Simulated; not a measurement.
**AlN: from supercell energies to defect levels (Fe on the Al site)**

Level of theory: DFT PBEsol, scalar-relativistic, plane waves, PAW. Run with 420 eV cutoff, 2×2×2 k-mesh, shifted by half a step, Gaussian smearing of 0.01 eV, collinear spin.

Host crystal, relaxed:

```yaml
crystal:
  lattice:
    - [3.11376, 0.00000, 0.00000]
    - [-1.55688, 2.69659, 0.00000]
    - [0.00000, 0.00000, 4.98369]
  atoms:
    - { symbol: Al, position: [0.66667, 0.33333, 0.49902] }
    - { symbol: Al, position: [0.33333, 0.66667, 0.99902] }
    - { symbol: N, position: [0.66667, 0.33333, 0.88098] }
    - { symbol: N, position: [0.33333, 0.66667, 0.38098] }
```

The Fe on the Al site was set at (0.667, 0.333, 0.499) of the host cell, in a supercell of 36 sites (377 Å³), relaxed at fixed cell in each charge q, from a start with the atoms near it displaced at random. The host's Kohn–Sham gap is 4.09 eV and its static dielectric constant 8.7 (mean). For each charge: the supercell's free energy over the neutral one with q electrons exchanged at the valence band top, F(q) − F(0) + qE_v; the image-charge term; and the term that aligns the potential far from the defect with the host's.

| q | F(q) − F(0) + qE_v (eV) | image charge (eV) | alignment (eV) |
| --- | --- | --- | --- |
| 0 | 0.000 | 0.000 | 0.000 |
| -1 | 2.741 | 0.326 | -0.276 |

**Question.** Add the terms and find the levels between neighbouring charges, ε(q/q′) = [A(q′) − A(q)]/(q − q′), with and without the two corrections.

**Answer.** A(q): 0.000 eV for 0, 2.791 eV for -1.
```tsv
level	corrected (eV over E_v)	uncorrected (eV)
(0/-1)	2.79	2.74
```

As a check, a point charge in a simple cubic cell of this volume has q²αe²/(2εL) = 0.324 q² eV (e² = 14.40 eV Å, α = 2.837, L = 7.22 Å); the shape of the real cell and the anisotropy of ε can change it somewhat. The term grows as q², so it pushes donor levels down and acceptor levels up.

**Question.** Which of these charges is lowest with the Fermi level at the valence band top, at mid-gap and at the conduction band bottom?

**Answer.** The line A(q) + qE_F that lies lowest gives the charge: 0 at E_F = 0.00 eV, 0 at E_F = 2.05 eV, -1 at E_F = 4.09 eV. In charge -1 the cell has partly filled levels, from a carrier spread over the host's bands, a defect level that the small cell broadens into a band, or a degenerate defect level, so the levels beside it are doubtful. Charges beyond those computed could lie lower near the band edges.

**Question.** The neutral defect forms at 4.01 eV with atoms taken from and returned to the elements. What are the formation energies at those three Fermi levels, and what share of sites would hold the defect at 1200 K with E_F at mid-gap, if the host still stood at that temperature?

**Answer.** E_f = E_f(0) + A(q) + qE_F = 4.01, 4.01, 2.70 eV. In the dilute limit the share is exp(−E_f/k_BT) = exp(−4.008/0.1034) = 1.5×10⁻¹⁷, leaving out degeneracy and vibrational entropy. Both elements stand at their elemental potentials, a limit that the host or competing compounds often put out of reach. The small cell and the narrow Kohn–Sham gap leave errors of tenths of an eV or more, which change the share by orders of magnitude.

Cost: 3 runs of about 12 core-minutes in all, on Intel Xeon Processor @ 2.70GHz (shared hosts).